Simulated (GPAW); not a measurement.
# CsGeI3 (R3m) in GPAW: convergence with smearing function

Aim: find how far smearing function must go before the results for CsGeI3 settle, at PBE. This setting moves, with any that are tied to it; all else stays.

Program: GPAW 26.7.0. These are calculated values, not measurements. Logs are shortened: lines on timing, memory, paths and dates and some standing lists are left out, and cuts for length are marked. The log counts tension as positive stress, the text compression.

## Step 1: Starting point

It takes space group R3m (No. 160, trigonal). Conventional cell: a = 8.358 Å, b = 8.358 Å, c = 10.610 Å, α = 90.00°, β = 90.00°, γ = 120.00°. Cs (site symmetry 3m) is surrounded by 12 I at 4.18 to 4.31 Å. I (site symmetry m) is surrounded by 1 Ge at 2.75 Å. Ge (site symmetry 3m) has 3 I at 2.75 Å as nearest neighbours.

## Step 2: With smearing function fermi-dirac

File run.py:

```python
from ase.dft.bandgap import bandgap
from ase.io import read, write
from ase.units import GPa
from gpaw import GPAW, PW

atoms = read('POSCAR')

calc = GPAW(mode=PW(600),
            xc='PBE',
            kpts={'size': (3, 3, 3), 'gamma': True},
            occupations={'name': 'fermi-dirac', 'width': 0.1},
            nbands=31,
            convergence={'density': 1e-05, 'energy': 1e-05},
            maxiter=100,
            txt='gpaw.txt')
atoms.calc = calc
energy = atoms.get_potential_energy()
forces = atoms.get_forces()
stress = atoms.get_stress()
calc.write('gs.gpw')
write('result.traj', atoms)
print(f'Energy: {energy:.6f} eV')
print('Forces (eV/A):')
print(forces.round(4))
print('Stress (GPa):', (stress / GPa).round(3))
print('Fermi level:', round(calc.get_fermi_level(), 4), 'eV')
print(f'Gap: {bandgap(calc)[0]:.4f} eV, direct: {bandgap(calc, direct=True)[0]:.4f} eV')
```

File POSCAR:

```
CsGeI3
1.0
    4.1791000000      2.4128045100      3.5366000000
   -4.1791000000      2.4128045100      3.5366000000
    0.0000000000     -4.8256090199      3.5366000000
Cs I Ge
1 3 1
Direct
    0.0100000000      0.0100000000      0.0100000000
    0.9987400000      0.5069300000      0.5069300000
    0.5069300000      0.5069300000      0.9987400000
    0.5069300000      0.9987400000      0.5069300000
    0.5394300000      0.5394300000      0.5394300000
```

Potentials or basis: GPAW PAW data sets (gpaw-data 1.2.1), pw.

Launch:

```console
> OMP_NUM_THREADS=1 python run.py
```

gpaw.txt:

```text
__  _  _
 | _ |_)|_||  |
 |__||  | ||/\| - 26.7.0

Input parameters:
  mode=PW(ecut=600.0),
  convergence={'density': 1e-05, 'energy': 1e-05},
  kpts=MonkhorstPack(size=(3, 3, 3), gamma=True),
  maxiter=100,
  nbands=31,
  occupations=Occupations(name='fermi-dirac', width=0.1),
  xc=XC(name='PBE')

Diagonalizing LCAO Hamiltonian
Converting LCAO to pw mode

          I         I

            I Ge

              Cs

Atoms  # Å, Bohr magnetons
|   | symbol |         x |         y |        z |    initial magnetic moments |
|---|--------|-----------|-----------|----------|-----------------------------|
| 0 |     Cs |  0.000000 |  0.000000 | 0.106098 | ( 0.0000,  0.0000,  0.0000) |
| 1 |      I |  2.055323 |  1.186641 | 7.117761 | ( 0.0000,  0.0000,  0.0000) |
| 2 |      I | -0.000000 | -2.373283 | 7.117761 | ( 0.0000,  0.0000,  0.0000) |
| 3 |      I | -2.055323 |  1.186641 | 7.117761 | ( 0.0000,  0.0000,  0.0000) |
| 4 |     Ge | -0.000000 |  0.000000 | 5.723244 | ( 0.0000,  0.0000,  0.0000) |

Unit cell  # Å
| periodic |         x |         y |        z |  lengths |    angles |
|----------|-----------|-----------|----------|----------|-----------|
|      yes |  4.179100 |  2.412805 | 3.536600 | 5.982812 | 88.616393 |
|      yes | -4.179100 |  2.412805 | 3.536600 | 5.982812 | 88.616393 |
|      yes |  0.000000 | -4.825609 | 3.536600 | 5.982812 | 88.616393 |

Number of symmetries: 6
Symmetry operations  # r_c * U_cc + t_c -> r_c
|   | kind |            matrix            |
|---|------|------------------------------|
| 0 |  E   |  1, 0, 0,  0, 1, 0,  0, 0, 1 |
| 1 |  σ   |  1, 0, 0,  0, 0, 1,  0, 1, 0 |
| 2 |  σ   |  0, 1, 0,  1, 0, 0,  0, 0, 1 |
| 3 |  C3  |  0, 1, 0,  0, 0, 1,  1, 0, 0 |
| 4 |  C3  |  0, 0, 1,  1, 0, 0,  0, 1, 0 |
| 5 |  σ   |  0, 0, 1,  0, 1, 0,  1, 0, 0 |

BZ-sampling:
  Number of BZ points: 27
  Number of IBZ points: 6

  Monkhorst-Pack size: [3, 3, 3]
  Monkhorst-Pack shift: [0, 0, 0]

K-points  # in reciprocal-cell coordinates
|   |                                coordinates |     weight |
|---|--------------------------------------------|------------|
| 0 | (  0.00000000,   0.00000000,   0.00000000) | 0.03703704 |
| 1 | (  0.33333333,   0.00000000,  -0.33333333) | 0.22222222 |
| 2 | (  0.33333333,   0.00000000,   0.00000000) | 0.22222222 |
| 3 | (  0.33333333,   0.33333333,  -0.33333333) | 0.22222222 |
| 4 | (  0.33333333,   0.33333333,   0.00000000) | 0.22222222 |
| 5 | (  0.33333333,   0.33333333,   0.33333333) | 0.07407407 |

Plane wave coefficients: 7151
Cutoff: 600.0 eV

Spin-components: 1 (collinear spins)
Bands:           31
Projectors:      25
Spin-degeneracy: 2
Datatype:        complex128

Parallelization:
  kpt:    1
  domain: 1
  band:   1

Density:
  Valence electrons: 34.0
  Components: 1
  Grid points: [35 35 35]
  Charge: 0.0  # |e|

Potential:
  Grid points: [35 35 35]

species:
  Cs:
    name:    Caesium
    Z:       55.0
    valence: 9
    core:    46
    charge:  0.0  # [|e|]
    compensation charges:
      type: gauss
      rc: 0.33  # [Å]
      lmax: 2
    cutoffs:
      filter: 2.06  # [Å]
      core: 2.51  # [Å]
    projectors
    | kind |    occ | energy [eV] | rcut [Å] |
    |------|--------|-------------|----------|
    |   5s |  2.000 |     -26.706 |    1.164 |
    |   6s |  1.000 |      -2.085 |    1.164 |
    |   5p |  6.000 |     -13.523 |    1.058 |
    |    p |        |      13.688 |    1.058 |
    |    d |        |       0.000 |    1.058 |

    Using partial waves for Cs as LCAO basis

  I:
    name:    Iodine
    Z:       53.0
    valence: 7
    core:    46
    charge:  0.0  # [|e|]
    compensation charges:
      type: gauss
      rc: 0.37  # [Å]
      lmax: 2
    cutoffs:
      filter: 2.06  # [Å]
      core: 2.90  # [Å]
    projectors
    | kind |    occ | energy [eV] | rcut [Å] |
    |------|--------|-------------|----------|
    |   5s |  2.000 |     -17.382 |    1.164 |
    |   5p |  5.000 |      -7.088 |    1.164 |
    |    s |        |       9.829 |    1.164 |
    |    p |        |      20.123 |    1.164 |
    |    d |        |       0.000 |    1.164 |

    Using partial waves for I as LCAO basis

  Ge:
    name:    Germanium
    Z:       32.0
    valence: 4
    core:    28
    charge:  0.0  # [|e|]
    compensation charges:
      type: gauss
      rc: 0.32  # [Å]
      lmax: 2
    cutoffs:
      filter: 1.77  # [Å]
      core: 3.42  # [Å]
    projectors
    | kind |    occ | energy [eV] | rcut [Å] |
    |------|--------|-------------|----------|
    |   4s |  2.000 |     -11.726 |    1.005 |
    |   4p |  2.000 |      -3.896 |    1.005 |
    |    s |        |      15.485 |    1.005 |
    |    p |        |      23.315 |    1.005 |
    |    d |        |       0.000 |    1.005 |

    Using partial waves for Ge as LCAO basis

Reference energy: -849520.101337  # eV

eigensolver:
  PPCG
  Converge bands: occupied
  niter=2

density mixing:
  MSR1-Mixer
  Pratt-step length: 0.05
  Maximum mixing coefficient: 0.75
  Old densities: 10
  SVD Regularization: 0.005
  Good broyden scale: 1.0
  Trust region scale: 1.0
  Backstep threshold: 4.0
  History deletion threshold: 6.0
  Fourier metric: weight=20.0, sigma=0.015

occupation numbers:
  Fermi-Dirac:
    width: 0.1000  # eV

poisson solver:
  ecut: 4800.0  # eV

xc functional:
[... 9 lines left out ...]
|iter     | |      energy | eigst |  dens |
|---------|-|-------------|-------|-------|
|iter:   1| |  -14.407746 | -0.92 |       |
|iter:   2| |  -14.371812 | -2.90 | -1.33 |
|iter:   3| |  -14.205999 | -2.61 | -1.36 |
|iter:   4| |  -14.205295 | -3.92 | -1.96 |
|iter:   5| |  -14.205649 | -4.80 | -2.41 |
|iter:   6| |  -14.205720 | -5.73 | -3.01 |
|iter:   7| |  -14.205727c| -6.92 | -3.54 |
|iter:   8| |  -14.205728c| -7.71c| -3.94 |
|iter:   9| |  -14.205728c| -7.97c| -4.78 |
|iter:  10| |  -14.205728c| -8.67c| -5.45c|

Converged in 10 steps
Energy contributions relative to reference atoms: (reference = -849520.101337)

Energy contributions:
  Kinetic:          24.093494
  Coulomb:         -23.826445
  Zero:             -0.078062
  External:          0.000000
  Xc:              -14.394716
  Entropy:          -0.000001
  Spinorbit:         0.000000
  ----------------------------
  Free energy:     -14.205729
  Extrapolated:    -14.205728

dipole moment: (0.000000, -0.000000, -3.656890)  # |e|*Ang

Fermi level: 3.836
Eigenvalues  # (at kpt = [0.000, 0.000, 0.000])
| band index |      eig [eV] | occ [0-2] |
|------------|---------------|-----------|
|          0 |       -18.149 |     2.000 |
|        ... |               |           |
|          9 |        -0.987 |     2.000 |
|         10 |        -0.648 |     2.000 |
|         11 |         1.497 |     2.000 |
|         12 |         1.497 |     2.000 |
|         13 |         1.648 |     2.000 |
|         14 |         1.803 |     2.000 |
[... 8 lines left out ...]
|         23 |         8.589 |     0.000 |
|         24 |         8.603 |     0.000 |
|        ... |               |           |
|         30 |        12.346 |     0.000 |

Gap: 2.981 eV
Transition (v -> c):
  (s=0, k=3, n=16, [0.33, 0.33, -0.33]) -> (s=0, k=3, n=17, [0.33, 0.33, -0.33])
No difference between direct/indirect transitions

Forces  # eV/Ang
|        x |        y |        z |
|----------|----------|----------|
| -0.00000 |  0.00000 |  0.00247 |  # Cs   0
|  0.20597 |  0.11891 |  0.13598 |  # I    1
|  0.00000 | -0.23783 |  0.13598 |  # I    2
| -0.20597 |  0.11891 |  0.13598 |  # I    3
|  0.00000 | -0.00000 | -0.41044 |  # Ge   4

Stress tensor  # eV/Ang^3
|         x |         y |         z |
|-----------|-----------|-----------|
| -0.005165 |  0.000000 |  0.000000 |
|  0.000000 | -0.005165 |  0.000000 |
|  0.000000 |  0.000000 | -0.003342 |

# Writing to gs.gpw (mode='')
```

Wall time 21 s (1 thread of Intel Xeon Platinum 8375C at 2.90GHz (Ice Lake), shared host); peak memory 0.24 GiB.

Results:

```
Free energy            : -14.2057 eV
Pressure               : 0.7 GPa
Largest force          : 0.410 eV/Å
Band gap on the k mesh : 2.98 eV, direct
```

## Step 3: With smearing function gaussian

run.py, as its differences from that of step 2:

```diff
@@ -10,3 +10,3 @@
             kpts={'size': (3, 3, 3), 'gamma': True},
-            occupations={'name': 'fermi-dirac', 'width': 0.1},
+            occupations={'name': 'methfessel-paxton', 'order': 0, 'width': 0.1},
             nbands=31,
```

POSCAR is that of step 2.

Potentials or basis: GPAW PAW data sets (gpaw-data 1.2.1), pw.

Launch:

```console
> OMP_NUM_THREADS=1 python run.py
```

It took 20 s on 1 thread of Intel Xeon Platinum 8375C at 2.90GHz (Ice Lake), shared host; peak memory 0.24 GiB.

The run converged. Its results:

* Free energy: -14.2057 eV
* Pressure: 0.7 GPa
* Largest force: 0.410 eV/Å
* Band gap on the k mesh: 2.98 eV, direct

## Step 4: With smearing function marzari-vanderbilt

run.py, as its differences from that of step 3:

```diff
@@ -10,3 +10,3 @@
             kpts={'size': (3, 3, 3), 'gamma': True},
-            occupations={'name': 'methfessel-paxton', 'order': 0, 'width': 0.1},
+            occupations={'name': 'marzari-vanderbilt', 'width': 0.1},
             nbands=31,
```

POSCAR is that of step 3.

Launch:

```console
> OMP_NUM_THREADS=1 python run.py
```

Run time: 20 s. Hardware: 1 thread of Intel Xeon Platinum 8375C at 2.90GHz (Ice Lake), shared host; peak memory 0.24 GiB.

The run converged. Its results:

```yaml
Free_energy: -14.2057 eV
Pressure: 0.7 GPa
Largest_force: 0.410 eV/Å
Band_gap_on_the_k_mesh: 2.98 eV, direct
```

## Step 5: With smearing function methfessel-paxton

run.py, as its differences from that of step 4:

```diff
@@ -10,3 +10,3 @@
             kpts={'size': (3, 3, 3), 'gamma': True},
-            occupations={'name': 'marzari-vanderbilt', 'width': 0.1},
+            occupations={'name': 'methfessel-paxton', 'width': 0.1, 'order': 1},
             nbands=31,
```

POSCAR is that of step 4.

Launch:

```console
> OMP_NUM_THREADS=1 python run.py
```

It took 19 s on 1 thread of Intel Xeon Platinum 8375C at 2.90GHz (Ice Lake), shared host; peak memory 0.24 GiB.

It converged, with:

- Free energy: -14.2057 eV
- Pressure: 0.7 GPa
- Largest force: 0.410 eV/Å
- Band gap on the k mesh: 2.98 eV, direct

## Step 6: With smearing function tetrahedron-method

run.py, as its differences from that of step 5:

```diff
@@ -10,3 +10,3 @@
             kpts={'size': (3, 3, 3), 'gamma': True},
-            occupations={'name': 'methfessel-paxton', 'width': 0.1, 'order': 1},
+            occupations={'name': 'tetrahedron-method'},
             nbands=31,
```

POSCAR is that of step 5.

Potentials or basis: GPAW PAW data sets (gpaw-data 1.2.1), pw.

Launch:

```console
> OMP_NUM_THREADS=1 python run.py
```

Wall time 20 s (1 thread of Intel Xeon Platinum 8375C at 2.90GHz (Ice Lake), shared host); peak memory 0.24 GiB.

The run converged. Its results:

```yaml
Free_energy: -14.2057 eV
Pressure: 0.7 GPa
Largest_force: 0.410 eV/Å
Band_gap_on_the_k_mesh: 2.98 eV, direct
```

## Step 7: With smearing function improved-tetrahedron-method

run.py, as its differences from that of step 6:

```diff
@@ -10,3 +10,3 @@
             kpts={'size': (3, 3, 3), 'gamma': True},
-            occupations={'name': 'tetrahedron-method'},
+            occupations={'name': 'improved-tetrahedron-method'},
             nbands=31,
```

POSCAR is that of step 6.

Launch:

```console
> OMP_NUM_THREADS=1 python run.py
```

Wall time 24 s (1 thread of Intel Xeon Platinum 8375C at 2.90GHz (Ice Lake), shared host); peak memory 0.24 GiB.

The run converged. Its results:

```yaml
Free_energy: -14.2057 eV
Pressure: 0.7 GPa
Largest_force: 0.410 eV/Å
Band_gap_on_the_k_mesh: 2.98 eV, direct
```

## Step 8: With smearing function fixed

run.py, as its differences from that of step 7:

```diff
@@ -10,3 +10,3 @@
             kpts={'size': (3, 3, 3), 'gamma': True},
-            occupations={'name': 'improved-tetrahedron-method'},
+            occupations={'width': 0.0},
             nbands=31,
```

POSCAR is that of step 7.

Launch:

```console
> OMP_NUM_THREADS=1 python run.py
```

Run time: 22 s. Hardware: 1 thread of Intel Xeon Platinum 8375C at 2.90GHz (Ice Lake), shared host; peak memory 0.24 GiB.

The run converged. Its results:

| Item | Value |
| --- | --- |
| Free energy | -14.2057 eV |
| Pressure | 0.7 GPa |
| Largest force | 0.410 eV/Å |
| Band gap on the k mesh | 2.98 eV, direct |

## Step 9: Result

```
          smearing function  energy less the tightest run, at zero smearing (meV/atom)  SCF cycles  CPU time (s)  peak memory (GiB)
                fermi-dirac                                                       0.00          10            21               0.24
                   gaussian                                                       0.00          10            20               0.24
         marzari-vanderbilt                                                       0.00          10            20               0.24
          methfessel-paxton                                                       0.00          10            19               0.24
         tetrahedron-method                                                       0.00          10            20               0.24
improved-tetrahedron-method                                                       0.00          10            23               0.24
                      fixed                                                       0.00          10            22               0.24
```

Against the tightest run, the energy stays within 1 meV/atom from fermi-dirac on. The tightest run that finished is the yardstick and may itself not be fully converged.

Caveats: spin-orbit coupling is left out, which moves the levels of the heavy elements; an odd mesh through Γ misses points on the zone boundary, where band edges often lie.
